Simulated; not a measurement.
# Orbital-resolved density of states of SrGaGeH

```
CELL_PARAMETERS angstrom
4.22210 0.00000 0.00000
-2.11105 3.65645 0.00000
0.00000 0.00000 4.96910
ATOMIC_POSITIONS crystal
Sr 0.00000 0.00000 0.00000
Ga 0.66667 0.33333 0.55850
Ge 0.33333 0.66667 0.44020
H 0.66667 0.33333 0.90560
```

Atom numbers follow the list: Sr1, Ga2, Ge3, H4.

The cell is COD entry 4124013, as deposited and not checked against the literature; nothing was relaxed.

These are results of DFT, PBE, all-electron LAPW, scalar-relativistic, not measurements.

Sampling and basis: a Γ-centred 7×7×6 k mesh, Fermi–Dirac smearing of 0.03 eV, basis error target 0.5 meV/atom, no spin polarisation.

States per eV for one atom of each kind, in 0.4 eV bins named by their centres, from the valence-band top, projected on a minimal set of Löwdin-orthogonalised atomic shells; orbitals are real harmonics on the Cartesian axes, equal curves share a column, and empty bins are left out, as is all above 4.2 eV, near the top of the computed bands.

Ga2 4p:

```
# E all pz px=py
-10.0 0.03 0.00 0.01
-9.6 0.08 0.00 0.04
-9.2 0.12 0.00 0.06
-8.8 0.20 0.00 0.10
-8.4 0.26 0.00 0.13
-8.0 0.06 0.00 0.03
-7.2 0.02 0.00 0.01
-6.8 0.17 0.03 0.07
-6.4 0.19 0.06 0.06
-6.0 0.31 0.22 0.04
-5.6 0.14 0.10 0.02
-5.2 0.06 0.05 0.00
-4.4 0.02 0.01 0.00
-4.0 0.42 0.36 0.03
-3.6 0.51 0.32 0.10
-3.2 0.37 0.21 0.08
-2.8 0.38 0.12 0.13
-2.4 0.47 0.06 0.20
-2.0 0.52 0.03 0.24
-1.6 0.41 0.02 0.20
-1.2 0.38 0.04 0.17
-0.8 0.35 0.05 0.15
-0.4 0.09 0.00 0.05
0.8 0.06 0.04 0.01
1.2 0.26 0.16 0.05
1.6 0.49 0.25 0.12
2.0 0.40 0.17 0.11
2.4 0.54 0.15 0.19
2.8 0.41 0.15 0.13
3.2 0.47 0.19 0.14
3.6 0.42 0.07 0.18
4.0 0.43 0.08 0.17
```

Ge3 4p:

```
# E all pz px=py
-10.0 0.02 0.00 0.01
-9.6 0.04 0.01 0.02
-9.2 0.06 0.00 0.03
-8.8 0.08 0.00 0.04
-8.4 0.07 0.00 0.04
-8.0 0.01 0.00 0.01
-7.2 0.03 0.00 0.02
-6.8 0.24 0.00 0.12
-6.4 0.17 0.01 0.08
-6.0 0.13 0.05 0.04
-5.6 0.05 0.02 0.01
-5.2 0.01 0.01 0.00
-4.4 0.01 0.00 0.01
-4.0 0.32 0.02 0.15
-3.6 0.49 0.03 0.23
-3.2 0.39 0.03 0.18
-2.8 0.44 0.02 0.21
-2.4 0.58 0.03 0.27
-2.0 0.69 0.05 0.32
-1.6 0.77 0.27 0.25
-1.2 1.83 1.48 0.18
-0.8 1.65 1.27 0.19
-0.4 0.26 0.11 0.08
0.0 0.01 0.00 0.00
0.8 0.02 0.01 0.00
1.2 0.09 0.04 0.03
1.6 0.25 0.08 0.09
2.0 0.29 0.08 0.10
2.4 0.32 0.07 0.13
2.8 0.24 0.05 0.10
3.2 0.32 0.07 0.13
3.6 0.37 0.06 0.15
4.0 0.36 0.09 0.14
```

Sr1 5s:

```
# E all
-10.4 0.02
-10.0 0.08
-9.6 0.06
-9.2 0.04
-8.8 0.03
-8.4 0.01
-6.8 0.02
-6.4 0.02
-6.0 0.07
-5.6 0.02
-5.2 0.01
-4.0 0.02
-3.6 0.03
-3.2 0.02
-2.8 0.02
-2.4 0.02
-2.0 0.02
-1.6 0.04
-1.2 0.12
-0.8 0.07
-0.4 0.01
0.8 0.01
1.2 0.03
1.6 0.06
2.0 0.16
2.4 0.26
2.8 0.22
3.2 0.25
3.6 0.17
4.0 0.17
```

Ga2 4s:

```
# E all
-10.4 0.02
-10.0 0.15
-9.6 0.24
-9.2 0.23
-8.8 0.27
-8.4 0.23
-8.0 0.03
-7.2 0.05
-6.8 0.40
-6.4 0.28
-6.0 0.18
-5.6 0.06
-5.2 0.01
-4.0 0.09
-3.6 0.09
-3.2 0.09
-2.8 0.08
-2.4 0.08
-2.0 0.06
-1.6 0.03
-1.2 0.03
-0.8 0.04
0.8 0.02
1.2 0.10
1.6 0.23
2.0 0.24
2.4 0.21
2.8 0.13
3.2 0.16
3.6 0.12
4.0 0.09
```

Ge3 4s:

```
# E all
-10.4 0.02
-10.0 0.19
-9.6 0.33
-9.2 0.36
-8.8 0.52
-8.4 0.64
-8.0 0.13
-7.2 0.02
-6.8 0.21
-6.4 0.22
-6.0 0.24
-5.6 0.13
-5.2 0.06
-4.0 0.02
-3.6 0.03
-3.2 0.03
-2.8 0.03
-2.4 0.03
-2.0 0.03
-1.6 0.02
-1.2 0.06
-0.8 0.04
0.8 0.02
1.2 0.09
1.6 0.17
2.0 0.15
2.4 0.17
2.8 0.09
3.2 0.08
3.6 0.09
4.0 0.07
```

H4 1s:

```
# E all
-10.0 0.02
-9.6 0.03
-9.2 0.04
-8.8 0.05
-8.4 0.05
-8.0 0.01
-7.2 0.03
-6.8 0.26
-6.4 0.26
-6.0 0.43
-5.6 0.22
-5.2 0.11
-4.8 0.01
-4.4 0.01
-4.0 0.36
-3.6 0.34
-3.2 0.22
-2.8 0.10
-2.4 0.05
-2.0 0.03
-1.6 0.04
-1.2 0.17
-0.8 0.24
-0.4 0.05
1.2 0.04
1.6 0.09
2.0 0.08
2.4 0.08
2.8 0.09
3.2 0.16
3.6 0.04
4.0 0.04
```

Run time: the run behind this (4 atoms in its input) took 1.7 min of wall time on one thread (processor not recorded). The program was a development build.
